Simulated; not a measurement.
A crystal relaxed with r2SCAN+rVV10 in a PAW code has space group R-3m:H (No. 166) and a = 3.981 Å, c = 18.848 Å.

| atom | site | x | y | z |
| --- | --- | --- | --- | --- |
| Xx | 3a | 0.0000 | 0.0000 | 0.0000 |
| Br | 6c | 0.3333 | 0.6667 | 0.9169 |

With r2SCAN the valence top lies at Γ–S₀ (0.51 of the way from Γ) and the conduction bottom at Γ, 3.44 eV higher; the smallest vertical gap, at Γ, is 3.63 eV. The HSE06 gap is indirect, 4.01 eV (Γ–S₀ (0.51 of the way from Γ) to Γ), below the direct gap of 4.20 eV at Γ. PBE gives an indirect gap of 2.81 eV, from Γ–S₀ (0.50 of the way from Γ) to Γ; the least direct gap is 2.99 eV at Γ. Meshes: r2SCAN 8×8×8, HSE06 6×6×6, PBE 8×8×8. r2SCAN's ε∞ is 4.0 along x and y, 3.4 along z.

Q: Which element is Xx?
A. Cd
B. Mg
C. Hg
D. Zn

A: A. Xx is Cd: CdBr2 (started from an entry of an open crystallographic database). Cd is surrounded by 6 Br at 2.78 Å; Br is surrounded by 3 Cd at 2.78 Å.

No spin polarisation and no zero-point or thermal motion.

The runs are scalar-relativistic, without spin-orbit coupling.

Where an edge lies off the special points, it is a point of the mesh or the k point where a search put PBE's edge or least direct gap, reused for the other functionals, whose own edges may lie a little apart; PBE's own value is read along its path and can be a few hundredths of an eV high.

Timing: 8 timed runs behind this (inputs of 3 atoms) took 1.8 s to 2 min of wall time each (median 15 s), on 2 threads of Intel Xeon 6975P-C (Granite Rapids). Among them: PBE band structure, 2.2 s; r2SCAN single point, 4 s; r2SCAN+rVV10 relaxation, 23 s; HSE06 single point, 2 min. The times give a sense of scale, and aren't a controlled comparison. The hosts were shared, so the times are rough. The program was a development build.
